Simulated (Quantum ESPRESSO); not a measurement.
The system is CrB2.

```xyz
3
Lattice="2.9700 0.0000 0.0000 -1.4850 2.5721 0.0000 0.0000 0.0000 3.0700" Properties=species:S:1:pos:R:3 pbc="T T T"
Cr    0.0000    0.0000    0.0000
B     1.4850    0.8574    1.5350
B     0.0000    1.7147    1.5350
```

Base run:

```yaml
Program: Quantum ESPRESSO 7.5
Functional: PBEsol
Potentials_or_basis: GBRV 1.5 PBEsol
Cutoff: 612 eV
Density_cutoff: 4898 eV
k_mesh: 10 × 10 × 9
Occupations: fermi-dirac, width 0.05 eV
Spin: collinear spin, ferromagnetic start
Starting_moments: "[3.0, 0.0, 0.0] μB"
Hubbard_terms: Cr d U = 4 eV
```

Its results: band gap on the k mesh none (metal or under the smearing width); pressure 12.2 GPa; net moment 2.55 μB per cell; site moments Cr +2.58; B -0.09 μB.

Q: The run is repeated on the same cell with these changes: hubbard terms from Cr d U = 4 eV to none. What comes out?

A: Band gap on the k mesh none (metal or under the smearing width); pressure -10.7 GPa; net moment 1.23 μB per cell; site moments Cr +1.16; B -0.01 μB.

Caveats: a cell with one magnetic atom can't hold antiferromagnetic order, which such compounds often take; the U is typed as a test and isn't derived for this compound (some runs).

Not every run made on this cell is shown here.

Wall times with 3 atoms in the input: PBEsol single point, 22 s; PBEsol+U single point, 23 s. They ran on 2 MPI ranks of Arm Neoverse V1. Launch command: `OMP_NUM_THREADS=1 mpirun -n 2 pw.x -nk 2 -in pw.in > pw.out`. This isn't a like-for-like benchmark. The hosts were shared, so the times are rough.
